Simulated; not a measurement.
# Ti2AlC: rattled cells

This session takes Ti2AlC and sets out to compute energies and forces of randomly disturbed cells.

Program: an electronic-structure code. Level of theory: DFT PBEsol, scalar-relativistic, plane waves, PAW. These are calculated values, not measurements.

1 further run of the same task is left out (set aside as unsound or not needed). Runs told in other sessions of the task aren't counted.

## (1) The system as given

Symmetry: P6_3/mmc, No. 194, hexagonal system. The conventional cell has a = 3.038 Å, b = 3.038 Å, c = 13.637 Å, α = 90.00°, β = 90.00°, γ = 120.00°. Around Ti (site symmetry 3m) lie 3 C at 2.09 Å. Al (site symmetry -6m2) is surrounded by 6 Ti at 2.87 Å and 6 Al at 3.04 Å. Around C (site symmetry -3m) lie 6 Ti at 2.09 Å.

Structure file:

```
CELL_PARAMETERS angstrom
3.03791 0.00000 0.00000
-1.51895 2.63091 0.00000
0.00000 0.00000 13.63650
ATOMIC_POSITIONS crystal
Ti 0.33333 0.66667 0.08328
Ti 0.66667 0.33333 0.58328
Ti 0.66667 0.33333 0.91672
Ti 0.33333 0.66667 0.41672
Al 0.33333 0.66667 0.75000
Al 0.66667 0.33333 0.25000
C 0.00000 0.00000 0.00000
C 0.00000 0.00000 0.50000
```

It goes back to an entry of the Materials Project, which need not be the stable form.

It is the result of an earlier relaxation at this level (volume 13.62 Å³/atom; gap on the mesh: none (metal)).

## (2) The reference cell

Reference values: F = -11444.1637 eV; pressure 0.00 GPa; largest force 0.015 eV/Å; gap on the mesh none (metal). It was computed beforehand with the settings of the runs below.

## (3) The scan: rattled cells

All atoms are moved at random with no net shift, in some cells together with a random strain.

## (4) Point rms move = 0.051 Å

File input.yaml:

```yaml
crystal:
  lattice:
    - [3.1196220061, 0.0417983779, -0.0949676812]
    - [-1.5236125459, 2.6826594138, -0.0260499219]
    - [-0.4262888676, -0.3811398106, 12.9858528834]
  atoms:
    - { symbol: Ti, position: [0.3357169782, 0.6678756887, 0.0833245439] }
    - { symbol: Ti, position: [0.6554404945, 0.3497331038, 0.5794206811] }
    - { symbol: Ti, position: [0.668354754, 0.3186871697, 0.9157465398] }
    - { symbol: Ti, position: [0.3345931136, 0.6769068204, 0.4198179852] }
    - { symbol: Al, position: [0.3403595266, 0.6701464399, 0.749534775] }
    - { symbol: Al, position: [0.6546749148, 0.3088839636, 0.2516429245] }
    - { symbol: C, position: [-0.0009855266, 0.0092813492, -0.0007109982] }
    - { symbol: C, position: [0.0118457448, -0.0015145353, 0.5012235486] }
basis:
  ecutwfc: 420
kpoints:
  mp_grid: { grid: [18, 18, 4] }
hamiltonian:
  xc: pbesol
scf:
  occupations: { method: gaussian, width: 0.15 }
output:
  forces: true
  stress: true
  eigenvalues: true
```

Run with:

```
$ dft run input.yaml --threads 2 --pin off --max-ram 5120MiB --backend cpu --events-out ev --progress --plain --runs-dir out
```

The program printed (excerpt; [...] marks lines left out):

```text
Warning: RAYON_NUM_THREADS=2 ignored (pool sized by the plan → 2); use --threads N
[...]
Pseudopotentials: kind: paw
Pseudopotential: Ti, paw, valence charge 12, recommended cutoff 420 eV (normal), Ti.paw
Pseudopotential: Al, paw, valence charge 3, recommended cutoff 420 eV (normal), Al.paw
Pseudopotential: C, paw, valence charge 4, recommended cutoff 420 eV (normal), C.paw
Functional definition: PBEsol
[...]
Crystal: 8 atoms, lattice volume = 109.310 Å³
Basis set: ecut = 420 eV, 2115 PW (Γ), exchange–correlation on 48×48×180 points (8 copies of the dense FFT grid, shifted against one another)
Bands: 39, of which v1, the nominal top of the filled ones, is band 31 counted from 1 (30 counted from 0)
Symmetry: 1 space group operations
Space group: P1 (ITA 1), of the structure as read, at distance tolerance 4.8e-5 Å
k-points: 652 of 1296 (time reversal used)
[...]
SCF iter   1: F=—  HF=-11443.225980 eV  |F-HF|=—  |Δ(HF+E_count)|=         —  Δρ=6.86e-3  dr2=4.61e-2  ethr=1.77e-3  ⟨swp⟩=5.6  Hψ=104236  notcnv=0
[...]
SCF iter   7: F=-11443.210618 eV  HF=-11443.210618 eV  |F-HF|=1.61e-8  |Δ(HF+E_count)|=   4.27e-8  Δρ=4.12e-6  dr2=2.20e-8  ethr=1.61e-10  ⟨swp⟩=9.2  Hψ=98488  notcnv=0
[...]
SCF converged after 7 iterations
Free energy (F): -11443.210618 eV
[...]
E sigma→0 (E₀):  -11443.196370 eV
Entropy (-TS):   -0.028495 eV (-3.562 meV/atom)
Fermi energy:    11.538689 eV
[...]
--- Forces (eV/Å), atoms counted from 1 ---
  atom   1  Ti     0.47772833     0.51483462     0.38333648
  atom   2  Ti     1.81823110     0.27329487     2.01755218
  atom   3  Ti    -1.12328220     0.29624061    -0.41442434
  atom   4  Ti    -0.27638741    -0.85798628    -1.55716340
  atom   5  Al    -0.07217469    -0.08289913    -0.22909178
  atom   6  Al    -0.02574785     0.21792577     0.05237323
  atom   7  C      0.65102221    -0.83003964     0.14625085
  atom   8  C     -1.44937993     0.46862341    -0.39883733
[...]
--- Stress (GPa, compression-positive) ---
       -3.140714      -2.733555      10.793919
       -2.733555      -3.173578       8.242249
       10.793919       8.242249      15.457739
  P = ⅓ Tr σ = 3.0478 GPa (30.478 kbar)
--- Band table (eV; the first three rows and the last of 652) ---
[...]
```

It took 39 s on 2 threads of AMD EPYC 9R45 (Zen 5), shared host; peak memory 2 GiB.

## (5) rms move = 0.112 Å

File input.yaml:

```yaml
crystal:
  lattice:
    - [3.0379095059, 0.0, 0.0]
    - [-1.5189547529, 2.6309068065, 0.0]
    - [0.0, 0.0, 13.6365022977]
  atoms:
    - { symbol: Ti, position: [0.350182823, 0.7190649171, 0.0881422203] }
    - { symbol: Ti, position: [0.6827183358, 0.3260565542, 0.5765428028] }
    - { symbol: Ti, position: [0.643239675, 0.3229381224, 0.9163338131] }
    - { symbol: Ti, position: [0.3287692932, 0.6173447107, 0.4148272624] }
    - { symbol: Al, position: [0.2933782043, 0.6695643569, 0.7500703033] }
    - { symbol: Al, position: [0.7002167823, 0.3510216468, 0.2446975991] }
    - { symbol: C, position: [-0.0059514168, -0.0045581985, 0.006482767] }
    - { symbol: C, position: [0.0074463031, -0.0014321096, 0.502903232] }
basis:
  ecutwfc: 420
kpoints:
  mp_grid: { grid: [18, 18, 4] }
hamiltonian:
  xc: pbesol
scf:
  occupations: { method: gaussian, width: 0.15 }
output:
  forces: true
  stress: true
  eigenvalues: true
```

Run with:

```
$ dft run input.yaml --threads 2 --pin off --max-ram 5120MiB --backend cpu --events-out ev --progress --plain --runs-dir out
```

The program printed (excerpt; [...] marks lines left out):

```text
[...]
SCF converged after 7 iterations
Free energy (F): -11443.682046 eV
[...]
E sigma→0 (E₀):  -11443.666115 eV
Entropy (-TS):   -0.031863 eV (-3.983 meV/atom)
Fermi energy:    11.670265 eV
[...]
--- Forces (eV/Å), atoms counted from 1 ---
  atom   1  Ti     0.30605479    -1.59750605    -0.67818034
  atom   2  Ti    -0.56963337    -0.04360905     1.86963093
  atom   3  Ti     0.29098295     0.36276418     0.94896021
  atom   4  Ti    -0.22481887     1.43812014    -0.41853624
  atom   5  Al     0.25888091    -0.03110304    -0.18853086
  atom   6  Al    -0.16903039    -0.01852525     0.93636019
  atom   7  C     -0.48838561     1.07255304    -1.07433224
  atom   8  C      0.59595762    -1.18270674    -1.39538639
[...]
--- Stress (GPa, compression-positive) ---
        1.424272       0.382203      -0.577156
        0.382203       1.007401      -3.414633
       -0.577156      -3.414633       1.938388
  P = ⅓ Tr σ = 1.4567 GPa (14.567 kbar)
--- Band table (eV; the first three rows and the last of 652) ---
[...]
```

Wall time 37 s (2 threads of AMD EPYC 9R45 (Zen 5), shared host); peak memory 2 GiB.

## (6) Point rms move = 0.176 Å

File input.yaml:

```yaml
crystal:
  lattice:
    - [3.0600272227, 0.0239745212, -0.0522017964]
    - [-1.5092510669, 2.7198124282, 0.0927228676]
    - [-0.2343222915, 0.3453146406, 13.0969321819]
  atoms:
    - { symbol: Ti, position: [0.3452682359, 0.7257186402, 0.0760441328] }
    - { symbol: Ti, position: [0.6398304326, 0.3256260597, 0.5699613234] }
    - { symbol: Ti, position: [0.7326367901, 0.3652279952, 0.9223541968] }
    - { symbol: Ti, position: [0.2995672821, 0.590815202, 0.4247214046] }
    - { symbol: Al, position: [0.3124579451, 0.6279968642, 0.7477320867] }
    - { symbol: Al, position: [0.6522748594, 0.3081989949, 0.2597593985] }
    - { symbol: C, position: [0.0011999305, 0.0706032328, 0.0005236947] }
    - { symbol: C, position: [0.0167645242, -0.014186989, 0.4989037626] }
basis:
  ecutwfc: 420
kpoints:
  mp_grid: { grid: [18, 18, 4] }
hamiltonian:
  xc: pbesol
scf:
  occupations: { method: gaussian, width: 0.15 }
output:
  forces: true
  stress: true
  eigenvalues: true
  write_density: true
  write_potential: true
  elf: true
  volumetric_format: npy
```

Run with:

```
$ dft run input.yaml --threads 2 --pin off --max-ram 5120MiB --backend cpu --events-out ev --progress --plain --runs-dir out
```

The program printed (excerpt; [...] marks lines left out):

```text
Warning: RAYON_NUM_THREADS=2 ignored (pool sized by the plan → 2); use --threads N
[...]
[... 5 set-up lines as earlier in the session ...]
[...]
Crystal: 8 atoms, lattice volume = 109.371 Å³
Basis set: ecut = 420 eV, 2121 PW (Γ), exchange–correlation on 48×48×180 points (8 copies of the dense FFT grid, shifted against one another)
Bands: 39, of which v1, the nominal top of the filled ones, is band 31 counted from 1 (30 counted from 0)
[... 2 set-up lines as earlier in the session ...]
k-points: 652 of 1296 (time reversal used)
[...]
SCF converged after 8 iterations
Free energy (F): -11441.345233 eV
[...]
E sigma→0 (E₀):  -11441.330478 eV
Entropy (-TS):   -0.029508 eV (-3.689 meV/atom)
Fermi energy:    11.551178 eV
[...]
--- Forces (eV/Å), atoms counted from 1 ---
  atom   1  Ti     0.68344407    -0.91005819     3.51952476
  atom   2  Ti     2.65879597    -1.26394926     5.19715713
  atom   3  Ti    -4.96037999     2.62378141    -4.48236695
  atom   4  Ti    -0.49125213     3.64757220    -4.50740388
  atom   5  Al     0.09064898     0.25283737    -0.20322810
  atom   6  Al    -0.03846642     0.08689213    -0.94462151
  atom   7  C      4.21345366    -2.18743289     1.44792806
  atom   8  C     -2.15626046    -2.24963511    -0.02698470
[...]
--- Stress (GPa, compression-positive) ---
       10.771871      -3.141202      13.212374
       -3.141202       4.043750     -13.840530
       13.212374     -13.840529      26.460761
  P = ⅓ Tr σ = 13.7588 GPa (137.588 kbar)
--- Band table (eV; the first three rows and the last of 652) ---
[...]
```

It took 50 s on 2 threads of AMD EPYC 9R45 (Zen 5), shared host; peak memory 2 GiB.

Density in a lattice plane of the grid's cell (edges 3.06 and 13.10 Å, at 0.326 of the third edge), which holds Ti and Al.

Ten even steps from ' ' (0.07 e/Å³) to '@' (8.54 e/Å³):
```
      ..##++
      ::%%**
            
            
            
            
            
      ==##::
      **@@--
            
  ..        
  ..        
            
            
            
            
            
            
            
  ..        
```
Columns run along the first of these edges and rows up along the second, over one cell in 6 and 20 even steps from the bottom left corner. Atoms in the plane (fractional): Ti at (0.64, 0.57), Ti at (0.73, 0.92), Al at (0.65, 0.26).

ELF in the same plane.

Ten even steps from ' ' (0.05) to '@' (0.86):
```
--##--==++++
..::  **==**
::**--  ....
######++==++
**--++******
######**++++
--**--      
  ::  ##++**
..++..**--++
++**++......
..--::::==::
..--....++..
::..::%%@@%%
##++##++..++
**++**  ::  
**==##%%##%%
::..--%%@@##
    ..--==::
======--====
%%@@##..  ::
```
Columns run along the first of these edges and rows up along the second, over one cell in 6 and 20 even steps from the bottom left corner. Atoms in the plane (fractional): Ti at (0.64, 0.57), Ti at (0.73, 0.92), Al at (0.65, 0.26).

Both are smooth fields of the valence electrons: close to the nuclei they are not physical.

Maxima of ELF outside the ion cores: 0.89 beside Al, off the lines to its neighbours, 1.1 Å from Al; 0.81 beside C, off the lines to its neighbours, 0.7 Å from C; 0.78 in the shell around C, 0.7 Å from C.

## (7) At rms move = 0.042 Å

File input.yaml:

```yaml
crystal:
  lattice:
    - [3.4053379153, -0.1184614603, -0.1563383049]
    - [-1.8052595916, 2.633437726, 0.174613245]
    - [-0.7017679921, 0.4998885125, 13.3234574852]
  atoms:
    - { symbol: Ti, position: [0.3333248717, 0.6637547979, 0.0821206592] }
    - { symbol: Ti, position: [0.6590709921, 0.3429364206, 0.5852034376] }
    - { symbol: Ti, position: [0.6659890544, 0.3172189884, 0.9142817117] }
    - { symbol: Ti, position: [0.3285310987, 0.6699808392, 0.4188315219] }
    - { symbol: Al, position: [0.3410010277, 0.6849634367, 0.7496614665] }
    - { symbol: Al, position: [0.6755497193, 0.3364017479, 0.2491731647] }
    - { symbol: C, position: [0.0083901662, -0.0009423165, -0.001207836] }
    - { symbol: C, position: [-0.0118569301, -0.014313914, 0.5019358744] }
basis:
  ecutwfc: 420
kpoints:
  mp_grid: { grid: [18, 18, 4] }
hamiltonian:
  xc: pbesol
scf:
  occupations: { method: gaussian, width: 0.15 }
output:
  forces: true
  stress: true
  eigenvalues: true
```

Run with:

```
$ dft run input.yaml --threads 2 --pin off --max-ram 5120MiB --backend cpu --events-out ev --progress --plain --runs-dir out
```

The program printed (excerpt; [...] marks lines left out):

```text
Warning: RAYON_NUM_THREADS=2 ignored (pool sized by the plan → 2); use --threads N
[...]
[... 5 set-up lines as earlier in the session ...]
[...]
Crystal: 8 atoms, lattice volume = 116.202 Å³
Basis set: ecut = 420 eV, 2271 PW (Γ), exchange–correlation on 48×48×180 points (8 copies of the dense FFT grid, shifted against one another)
Bands: 39, of which v1, the nominal top of the filled ones, is band 31 counted from 1 (30 counted from 0)
[... 1 set-up line as earlier in the session ...]
Space group: P1 (ITA 1), of the structure as read, at distance tolerance 4.9e-5 Å
k-points: 652 of 1296 (time reversal used)
[...]
SCF converged after 7 iterations
Free energy (F): -11442.024898 eV
[...]
E sigma→0 (E₀):  -11442.002138 eV
Entropy (-TS):   -0.045520 eV (-5.690 meV/atom)
Fermi energy:    10.738034 eV
[...]
--- Forces (eV/Å), atoms counted from 1 ---
  atom   1  Ti     0.57924510    -0.57879812    -0.08944749
  atom   2  Ti     0.52586216    -1.43006057     0.40908546
  atom   3  Ti    -0.45378221     0.95645912     0.32521329
  atom   4  Ti    -0.50312691     0.53548929    -0.22249047
  atom   5  Al     0.00522537    -0.50671057     0.26635287
  atom   6  Al     0.03528227     0.20829541    -0.11601395
  atom   7  C     -0.17744447    -0.26820381    -0.10698169
  atom   8  C     -0.01126319     1.08352993    -0.46569066
[...]
--- Stress (GPa, compression-positive) ---
      -22.733332       7.075538      10.682700
        7.075539       4.193114     -10.701664
       10.682700     -10.701664       4.184621
  P = ⅓ Tr σ = -4.7852 GPa (-47.852 kbar)
--- Band table (eV; the first three rows and the last of 652) ---
[...]
```

It took 40 s on 2 threads of AMD EPYC 9R45 (Zen 5), shared host; peak memory 2.1 GiB.

## (8) The scan collected

The scan, with free energies counted from the undisturbed cell:

| rms move (Å) | ΔE (meV/atom) | largest force (eV/Å) | shortest distance (Å) | pressure (GPa) |
| --- | --- | --- | --- | --- |
| 0.000 | 0.0 | 0.01 | 2.09 | 0.0 |
| 0.042 | 267.4 | 1.58 | 1.92 | -4.8 |
| 0.051 | 119.1 | 2.73 | 1.96 | 3.0 |
| 0.112 | 60.2 | 1.95 | 1.99 | 1.5 |
| 0.176 | 352.3 | 7.18 | 1.76 | 13.8 |

## (9) Summary of results

| quantity | value |
| --- | --- |
| costliest cell | 352.3 meV/atom at an rms move of 0.176 Å |

**Reading.** The cost runs from 60.2 to 352.3 meV/atom. Energy over the square of the rms move lies between 4.8 and 151.6 eV/Å² per atom; a harmonic solid under isotropic random moves would keep it roughly constant, while strain and close contacts change it.
